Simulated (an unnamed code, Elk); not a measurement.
Core levels of HoTe

```
Ho Te
1.0
     0.00000    3.03600    3.03600
     3.03600    0.00000    3.03600
     3.03600    3.03600    0.00000
Ho Te
1 1
Direct
  0.00000 0.00000 0.00000
  0.50000 0.50000 0.50000
```

Atom numbers follow the list: Ho1, Te2.

The geometry is COD entry 4031650, unchecked; take it as a test cell.

Where the f shell is localised, expect the real compound to differ from this run without U.

Runs of this kind can end on a higher state of the open shell or of the magnetic order, so this needn't be the ground state of the method.

Level of theory: DFT, PBE, all-electron APW+lo, Dirac cores, scalar-relativistic bands in Elk 11.2.3 with local patches.

Settings: a Γ-centred 8×8×8 k mesh, Fermi–Dirac smearing of 0.0544 eV, R·Kmax = 8 on the mean sphere radius, lmax = 10, spin-polarised from start moments Ho1 up, ending with a cell moment of 3.36 μB; the unnamed code's LAPW agrees with Elk's plain run of this crystal in finding no gap and within 0.2 μB a magnetic atom in the moment (where the two part, Elk's levels and gaps are left out).

Levels are Kohn–Sham eigenvalues in eV below the Fermi level. Cores are solved by the Dirac equation on point nuclei, without Breit or QED terms; the bands are scalar-relativistic. These are initial-state values: measured binding energies are usually larger (except deep s levels of the heaviest atoms), while splittings and shifts carry over better.

Te2 (sphere radius 2.55 bohr, 50.02 e inside): 1s 31602.8, 2s 4841.2, 2p1/2 4535.4, 2p3/2 4260.9, 3s 960.10, 3p1/2 834.41, 3p3/2 783.25, 3d3/2 561.64, 3d5/2 550.94, 4s 160.07, 4p1/2 116.88, 4p3/2 107.18

Question: List the core levels of Ho1.

Answer: 1s 55436.1, 2s 9266.4, 2p1/2 8818.7, 2p3/2 7961.7, 3s 2069.0, 3p1/2 1873.27, 3p3/2 1694.27, 3d3/2 1359.09, 3d5/2 1319.99, 4s 407.76, 4p1/2 330.05, 4p3/2 289.85, 4d3/2 161.99, 4d5/2 154.69.

Question: What are the spin–orbit splittings of the core shells of Te2?

Answer: 2p 274.5 eV, 3p 51.2 eV, 3d 10.7 eV, 4p 9.7 eV.

Wall-clock with 2 atoms in the input: unnamed code, 11 min on one thread (processor not recorded). Time covers all that its run computed. Some hosts were shared, and the unnamed code was a development build.
